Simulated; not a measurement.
Input of a run:

File input.yaml:

```yaml
crystal:
  lattice:
    - [4.61507137, 0.0, 0.0]
    - [0.0, 2.9551944, 0.0]
    - [0.0, 0.0, 4.947513]
  atoms:
    - { symbol: Au, position: [0.75, 0.5, 0.67588952] }
    - { symbol: Au, position: [0.25, 0.5, 0.32411048] }
    - { symbol: Ti, position: [0.75, 0.0, 0.17980949] }
    - { symbol: Ti, position: [0.25, 0.0, 0.82019051] }
hamiltonian:
  xc: pbe
  pseudopotentials: { kind: paw }
kpoints:
  mp_grid: { grid: [6, 9, 6] }
scf:
  occupations: { method: gaussian, width: 0.027 }
output:
  forces: true
  stress: true
  eigenvalues: true
```

Potentials or basis: built-in PAW.

The run is started by

```sh
$ dft run input.yaml --threads 2 --pin off --max-ram 5632MiB --backend cpu --events-out ev --progress --plain --runs-dir out
```

(1) What does it give for the largest force?

(2) What does it give for the pressure?

(3) Predict the band gap on the k mesh.

Answers

(1) 0.285 eV/Å.

(2) 0.6 GPa.

(3) none (metal or under the smearing width).

Cost: the PBE single point behind this (4 atoms in its input) took 4.4 s (wall time) on 2 threads of Intel Xeon Platinum 8259CL (Skylake/Cascade Lake), with a peak memory of 0.5 GiB. The host was shared, and the program was a development build.
